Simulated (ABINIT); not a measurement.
# Li2H2Pd (I4/mmm) in ABINIT: tuning inner steps

Aim: find the choice of inner steps that runs Li2H2Pd fastest, at PBE. This setting moves, with any that are tied to it; all else stays.

Program: ABINIT 10.8.3 (patched build). These are calculated values, not measurements. Logs are shortened: lines on timing, memory, paths and dates and some standing lists are left out, and cuts for length are marked. The log counts tension as positive stress, the text compression.

**1. Starting point**

It takes space group I4/mmm (No. 139, tetragonal). The conventional cell has a = 3.079 Å, b = 3.079 Å, c = 10.238 Å, α = 90.00°, β = 90.00°, γ = 90.00°. Pd (site symmetry 4/mmm) has 2 H at 1.67 Å as nearest neighbours. Li (site symmetry 4mm) is surrounded by 5 H at 1.96 to 2.19 Å. H (site symmetry 4mm) is surrounded by 1 Pd at 1.67 Å.

The cell comes from a database or a generator and needn't be the stable form of this composition.

**2. With inner steps nline 1, nnsclo 1**

run.abi

```
# Pseudopotentials
pp_dirpath "./"
pseudos "46_Pd_18_1.9_2.2_pbe_n_v1.0.psp8, 03_Li_3_1.6_1.6_pbe_v1.0.psp8, 01_H_1_1.0_1.0_pbe_v1.0.psp8"

# Structure
acell 3*1.0 Angstrom
rprim
    -1.5394295300     1.5394295300     5.1187730500
     1.5394295300    -1.5394295300     5.1187730500
     1.5394295300     1.5394295300    -5.1187730500
ntypat 3
znucl 46 3 1
natom 5
typat 1 2 2 3 3
xcart
     0.0000000000     0.0000000000     0.0000000000
     0.0000000000     0.0000000000     3.6325828520
     0.0000000000     0.0000000000     6.6049632480
     0.0000000000     0.0000000000     1.6721876759
     0.0000000000     0.0000000000     8.5653584241 Angstrom

# Plane-wave basis
ecut 30.0

# k points
kptopt 1
ngkpt 10 10 10
nshiftk 1
shiftk 0.0 0.0 0.0

# Exchange and correlation
ixc 11

# Bands and occupations
nband 17
occopt 7
tsmear 0.00183747

# SCF cycle
nstep 100
tolvrs 1.0e-10
nline 1
nnsclo 1

# Output
iomode 3
prtwf 0
prtden 0
prteig 0
prtebands 0
```

Potentials or basis: SPMS NC PBE v1.0.

Started as:

```console
$ mpirun --bind-to none -np 8 abinit run.abi > log 2>&1
```

Wall time 2 min (8 MPI ranks of Arm Neoverse N1, host not shared); peak memory 0.88 GiB.

The run converged. Its results:

| Quantity | Value |
| --- | --- |
| Free energy | -4052.9432 eV |
| Pressure | 1.9 GPa |
| Largest force | 0.111 eV/Å |
| Band gap on the k mesh | none (metal or under the smearing width) |
| Valence electrons inside the program's atomic spheres | Pd 15.31; Li 2.27; H 1.77 |

**3. With inner steps nline 2, nnsclo 1**

run.abi: that of step 2 with these lines changed.

```diff
@@ -41,3 +41,3 @@
 tolvrs 1.0e-10
-nline 1
+nline 2
 nnsclo 1
```

Potentials or basis: SPMS NC PBE v1.0.

Started as:

```console
$ mpirun --bind-to none -np 8 abinit run.abi > log 2>&1
```

It took 74 s on 8 MPI ranks of Arm Neoverse N1, host not shared; peak memory 0.88 GiB.

Results (log left out):

```yaml
Free_energy: -4052.9432 eV
Pressure: 1.9 GPa
Largest_force: 0.111 eV/Å
Band_gap_on_the_k_mesh: none (metal or under the smearing width)
Valence_electrons_inside_the_program's_atomic_spheres: Pd 15.31; Li 2.27; H 1.77
```

**4. With inner steps nline 3, nnsclo 1**

run.abi: that of step 3 with these lines changed.

```diff
@@ -41,3 +41,3 @@
 tolvrs 1.0e-10
-nline 2
+nline 3
 nnsclo 1
```

Started as:

```console
$ mpirun --bind-to none -np 8 abinit run.abi > log 2>&1
```

Wall time 87 s (8 MPI ranks of Arm Neoverse N1, host not shared); peak memory 0.88 GiB.

It converged, with:

```yaml
Free_energy: -4052.9432 eV
Pressure: 1.9 GPa
Largest_force: 0.111 eV/Å
Band_gap_on_the_k_mesh: none (metal or under the smearing width)
Valence_electrons_inside_the_program's_atomic_spheres: Pd 15.31; Li 2.27; H 1.77
```

**5. With inner steps nline 4, nnsclo 1**

run.abi: that of step 4 with these lines changed.

```diff
@@ -41,3 +41,3 @@
 tolvrs 1.0e-10
-nline 3
+nline 4
 nnsclo 1
```

Started as:

```console
$ mpirun --bind-to none -np 8 abinit run.abi > log 2>&1
```

It took 91 s on 8 MPI ranks of Arm Neoverse N1, host not shared; peak memory 0.88 GiB.

The run converged. Its results:

* Free energy: -4052.9432 eV
* Pressure: 1.9 GPa
* Largest force: 0.111 eV/Å
* Band gap on the k mesh: none (metal or under the smearing width)
* Valence electrons inside the program's atomic spheres: Pd 15.31; Li 2.27; H 1.77

**6. With inner steps nline 6, nnsclo 1**

run.abi: that of step 5 with these lines changed.

```diff
@@ -41,3 +41,3 @@
 tolvrs 1.0e-10
-nline 4
+nline 6
 nnsclo 1
```

Potentials or basis: SPMS NC PBE v1.0.

Started as:

```console
$ mpirun --bind-to none -np 8 abinit run.abi > log 2>&1
```

Run time: 82 s. Hardware: 8 MPI ranks of Arm Neoverse N1, host not shared; peak memory 0.88 GiB.

It converged, with:

| Item | Value |
| --- | --- |
| Free energy | -4052.9432 eV |
| Pressure | 1.9 GPa |
| Largest force | 0.111 eV/Å |
| Band gap on the k mesh | none (metal or under the smearing width) |
| Valence electrons inside the program's atomic spheres | Pd 15.31; Li 2.27; H 1.77 |

**7. With inner steps nline 8, nnsclo 1**

run.abi: that of step 6 with these lines changed.

```diff
@@ -41,3 +41,3 @@
 tolvrs 1.0e-10
-nline 6
+nline 8
 nnsclo 1
```

Started as:

```console
$ mpirun --bind-to none -np 8 abinit run.abi > log 2>&1
```

Wall time 79 s (8 MPI ranks of Arm Neoverse N1, host not shared); peak memory 0.88 GiB.

It converged, with:

| Quantity | Value |
| --- | --- |
| Free energy | -4052.9432 eV |
| Pressure | 1.9 GPa |
| Largest force | 0.111 eV/Å |
| Band gap on the k mesh | none (metal or under the smearing width) |
| Valence electrons inside the program's atomic spheres | Pd 15.31; Li 2.27; H 1.77 |

**8. With inner steps nline 2, nnsclo 2**

run.abi: that of step 7 with these lines changed.

```diff
@@ -41,4 +41,4 @@
 tolvrs 1.0e-10
-nline 8
-nnsclo 1
+nline 2
+nnsclo 2
```

Started as:

```console
$ mpirun --bind-to none -np 8 abinit run.abi > log 2>&1
```

Run time: 1.7 min. Hardware: 8 MPI ranks of Arm Neoverse N1, host not shared; peak memory 0.88 GiB.

It converged, with:

* Free energy: -4052.9432 eV
* Pressure: 1.9 GPa
* Largest force: 0.111 eV/Å
* Band gap on the k mesh: none (metal or under the smearing width)
* Valence electrons inside the program's atomic spheres: Pd 15.31; Li 2.27; H 1.77

**9. With inner steps nline 4, nnsclo 2**

run.abi: that of step 8 with these lines changed.

```diff
@@ -41,3 +41,3 @@
 tolvrs 1.0e-10
-nline 2
+nline 4
 nnsclo 2
```

Potentials or basis: SPMS NC PBE v1.0.

Started as:

```console
$ mpirun --bind-to none -np 8 abinit run.abi > log 2>&1
```

run.abo:

```text
.Version 10.8.3 of ABINIT
 Symmetries : space group I4/m m m (#139); Bravais tI (body-center tetrag.)
================================================================================
 Values of the parameters that define the memory need of the present run
     intxc =       0    ionmov =       0      iscf =       7    lmnmax =       6
     lnmax =       6     mgfft =      54  mpssoang =       3    mqgrid =    3001
     natom =       5  nloc_mem =       1    nspden =       1   nspinor =       1
    nsppol =       1      nsym =      16    n1xccc =    2501    ntypat =       3
    occopt =       7   xclevel =       2
       mpw =        2591          nfft =      157464          nkpt =         102
================================================================================
================================================================================

--------------------------------------------------------------------------------
------------- Echo of variables that govern the present computation ------------
--------------------------------------------------------------------------------
 -outvars: echo values of preprocessed input variables --------
            acell      1.8897261259E+00  1.8897261259E+00  1.8897261259E+00 Bohr
              amu      1.06420000E+02  6.94100000E+00  1.00794000E+00
             ecut      3.00000000E+01 Hartree
                       outvar_i_n : Printing only first  50 k-points.
              ixc          11
                       outvar_i_n : Printing only first  50 k-points.
         kptrlatt       10    0    0      0   10    0      0    0   10
          kptrlen      5.81820040E+01
            natom           5
            nband          17
            ngfft          54      54      54
             nkpt         102
           nnsclo           2
            nstep         100
             nsym          16
           ntypat           3
                       prtocc : prtvol=0, do not print more k-points.
           occopt           7
           prtden           0
        prtebands           0
           prteig           0
            prtwf           0
            rprim     -1.5394295300E+00  1.5394295300E+00  5.1187730500E+00
                       1.5394295300E+00 -1.5394295300E+00  5.1187730500E+00
                       1.5394295300E+00  1.5394295300E+00 -5.1187730500E+00
          spgroup         139
           tolvrs      1.00000000E-10
           tsmear      1.83747000E-03 Hartree
            typat      1  2  2  3  3
                       outvars : Printing only first  50 k-points.
           xangst      0.0000000000E+00  0.0000000000E+00  0.0000000000E+00
                       6.9899236415E-18 -2.7865333521E-17  3.6325828520E+00
                       2.7684836848E-17 -6.5641662793E-17  6.6049632480E+00
                       2.6140348225E-19 -9.8709855763E-18  1.6721876759E+00
                       8.5153220218E-17 -1.3437587395E-16  8.5653584241E+00
            xcart      0.0000000000E+00  0.0000000000E+00  0.0000000000E+00
                       1.3209041323E-17 -5.2657848762E-17  6.8645867199E+00
                       5.2316759484E-17 -1.2404476513E-16  1.2481571610E+01
                       4.9398098981E-19 -1.8653459332E-17  3.1599767386E+00
                       1.6091626495E-16 -2.5393359969E-16  1.6186181592E+01
[... 153 lines left out ...]
    5      0.00000000000000    -0.00000000000000     8.56535842410000

 cartesian forces (hartree/bohr) at end:
    1      0.00000000000000     0.00000000000000     0.00000000000000
    2     -0.00000000000000    -0.00000000000000    -0.00185040028507
    3     -0.00000000000000     0.00000000000000     0.00185040028507
    4      0.00000000000000     0.00000000000000     0.00216041326717
    5      0.00000000000000     0.00000000000000    -0.00216041326717
 frms,max,avg= 1.0386765E-03 2.1604133E-03   0.000E+00  0.000E+00  0.000E+00 h/b

 cartesian forces (eV/Angstrom) at end:
    1      0.00000000000000     0.00000000000000     0.00000000000000
    2     -0.00000000000000    -0.00000000000000    -0.09515140838166
    3     -0.00000000000000     0.00000000000000     0.09515140838166
    4      0.00000000000000     0.00000000000000     0.11109291687669
    5      0.00000000000000     0.00000000000000    -0.11109291687669
 frms,max,avg= 5.3410894E-02 1.1109292E-01   0.000E+00  0.000E+00  0.000E+00 e/A
 length scales=  1.889726125908  1.889726125908  1.889726125908 bohr
              =  1.000000000000  1.000000000000  1.000000000000 angstroms
 Fermi (or HOMO) energy (hartree) =   0.15845   Average Vxc (hartree)=  -0.36558
 Eigenvalues (hartree) for nkpt= 102  k points:
 kpt#   1, nband= 17, wtk=  0.00100, kpt=  0.0000  0.0000  0.0000 (reduced coord)
  -2.94331   -1.69833   -1.68093   -1.68093   -1.53244   -1.53171   -0.14084   -0.01511
   0.01981    0.02611    0.06676    0.06676    0.09949    0.16373    0.45699    0.48449
   0.48449
      occupation numbers for kpt#   1
   2.00000    2.00000    2.00000    2.00000    2.00000    2.00000    2.00000    2.00000
   2.00000    2.00000    2.00000    2.00000    2.00000    0.00005    0.00000    0.00000
   0.00000
 prteigrs : prtvol=0 or 1, do not print more k-points.

--- !EnergyTerms
iteration_state     : {dtset: 1, }
comment             : Components of total free energy in Hartree
kinetic             :  5.36284935677234E+01
hartree             :  5.01720893344379E+01
xc                  : -2.41558428838841E+01
Ewald energy        : -7.87266688573909E+01
psp_core            :  3.40030109565797E+00
local_psp           : -1.34751771106227E+02
non_local_psp       : -1.85094696867481E+01
internal            : -1.48942868536431E+02
'-kT*entropy'       : -4.52567334169056E-05
total_energy        : -1.48942913793164E+02
total_energy_eV     : -4.05294315582764E+03
band_energy         : -2.17577957929357E+01
...

 Cartesian components of stress tensor (hartree/bohr^3)
  sigma(1 1)= -5.83929305E-05  sigma(3 2)=  0.00000000E+00
  sigma(2 2)= -5.83929305E-05  sigma(3 1)=  0.00000000E+00
  sigma(3 3)= -8.20285676E-05  sigma(2 1)=  0.00000000E+00

-Cartesian components of stress tensor (GPa)         [Pressure=  1.9498E+00 GPa]
- sigma(1 1)= -1.71797933E+00  sigma(3 2)=  0.00000000E+00
- sigma(2 2)= -1.71797933E+00  sigma(3 1)=  0.00000000E+00
- sigma(3 3)= -2.41336378E+00  sigma(2 1)=  0.00000000E+00

== END DATASET(S) ==============================================================
================================================================================

 -outvars: echo values of variables after computation  --------
            acell      1.8897261259E+00  1.8897261259E+00  1.8897261259E+00 Bohr
           etotal     -1.4894291379E+02
            fcart      8.6736173802E-20  1.7347234760E-19  8.6736173801E-20
                      -6.7643697914E-19 -5.8970080534E-19 -1.8504002851E-03
                      -1.7452411253E-20  6.9283762546E-20  1.8504002851E-03
                       1.9956199750E-20  1.0669237355E-19  2.1604132672E-03
                       5.8719701684E-19  2.4025232164E-19 -2.1604132672E-03
            rprim     -1.5394295300E+00  1.5394295300E+00  5.1187730500E+00
                       1.5394295300E+00 -1.5394295300E+00  5.1187730500E+00
                       1.5394295300E+00  1.5394295300E+00 -5.1187730500E+00
           strten     -5.8392930478E-05 -5.8392930478E-05 -8.2028567637E-05
                       0.0000000000E+00  0.0000000000E+00  0.0000000000E+00
           xangst      0.0000000000E+00  0.0000000000E+00  0.0000000000E+00
                       6.9899236415E-18 -2.7865333521E-17  3.6325828520E+00
                       2.7684836848E-17 -6.5641662793E-17  6.6049632480E+00
                       2.6140348225E-19 -9.8709855763E-18  1.6721876759E+00
                       8.5153220218E-17 -1.3437587395E-16  8.5653584241E+00
             xred      0.0000000000E+00  0.0000000000E+00  0.0000000000E+00
                       3.5482945000E-01  3.5482945000E-01 -6.7802421198E-18
                       6.4517055000E-01  6.4517055000E-01 -1.2328211589E-17
                       1.6333872000E-01  1.6333872000E-01 -3.1211503699E-18
                       8.3666128000E-01  8.3666128000E-01 -1.5987303339E-17
 Calculation completed.
```

It took 2.2 min on 8 MPI ranks of Arm Neoverse N1, host not shared; peak memory 0.88 GiB.

Results:

| Quantity | Value |
| --- | --- |
| Free energy | -4052.9432 eV |
| Pressure | 1.9 GPa |
| Largest force | 0.111 eV/Å |
| Band gap on the k mesh | none (metal or under the smearing width) |
| Valence electrons inside the program's atomic spheres | Pd 15.31; Li 2.27; H 1.77 |

**10. Result**

| inner steps | energy less the last converged row (meV/atom) | SCF cycles | wall time (s) |
| --- | --- | --- | --- |
| nline 1, nnsclo 1 | 0.00 | 49 | 120 |
| nline 2, nnsclo 1 | 0.00 | 21 | 74 |
| nline 3, nnsclo 1 | 0.00 | 19 | 87 |
| nline 4, nnsclo 1 | 0.00 | 17 | 91 |
| nline 6, nnsclo 1 | 0.00 | 14 | 82 |
| nline 8, nnsclo 1 | 0.00 | 13 | 79 |
| nline 2, nnsclo 2 | 0.00 | 16 | 100 |
| nline 4, nnsclo 2 | 0.00 | 13 | 130 |

Fastest here: nline 2, nnsclo 1 (74 s), level within noise with nline 3, nnsclo 1, nline 6, nnsclo 1, nline 8, nnsclo 1; slowest of those that converged: nline 4, nnsclo 2 (130 s). These are single runs, one after another on one machine, so differences under about a fifth mean little.
